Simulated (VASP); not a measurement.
MgPd:

```xyz
2
Lattice="3.1600 0.0000 0.0000 0.0000 3.1600 0.0000 0.0000 0.0000 3.1600" Properties=species:S:1:pos:R:3 pbc="T T T"
Mg    0.0000    0.0000    0.0000
Pd    1.5800    1.5800    1.5800
```

- Program: VASP 6.6.1
- Task: relaxation of cell and atoms
- Functional: PBE
- Potentials or basis: VASP PAW PBE potentials, release 64 (Mg, Pd)
- Cutoff: 600 eV
- k mesh: 14 × 14 × 14
- Occupations: gaussian, width 0.1 eV
- Spin: no spin polarisation

At the start: pressure 2.2 GPa; volume 15.78 Å³/atom.

Question: Where does the relaxation end?

Answer: Over 3 steps the energy falls by 2.5 meV/atom and the volume is 16.13 Å³/atom (+2.3 %); space group Pm-3m (No. 221, to 0.05 Å).

The path:
```tsv
step	energy change (eV)	largest force (eV/Å)	pressure (GPa)	volume (Å³)
1	0.0000	0.0000	2.24	31.55
2	-0.0041	0.0000	-0.87	32.57
3	-0.0049	0.0000	0.00	32.27
```

Final structure:
```cif
data_structure
_symmetry_space_group_name_H-M 'P 1'
_symmetry_Int_Tables_number 1
_cell_length_a 3.1837
_cell_length_b 3.1837
_cell_length_c 3.1837
_cell_angle_alpha 90.000
_cell_angle_beta 90.000
_cell_angle_gamma 90.000
_cell_volume 32.27
loop_
_atom_site_label
_atom_site_type_symbol
_atom_site_fract_x
_atom_site_fract_y
_atom_site_fract_z
_atom_site_occupancy
Mg1 Mg 0.00000 0.00000 0.00000 1
Pd1 Pd 0.50000 0.50000 0.50000 1
```

The PBE cell relaxation behind this (2 atoms in its input) took 34 s of wall time on one MPI rank of Intel Xeon 6975P-C (Granite Rapids). The command was `mpirun -np 1 vasp_std > vasp.out`. The host was shared with other jobs.
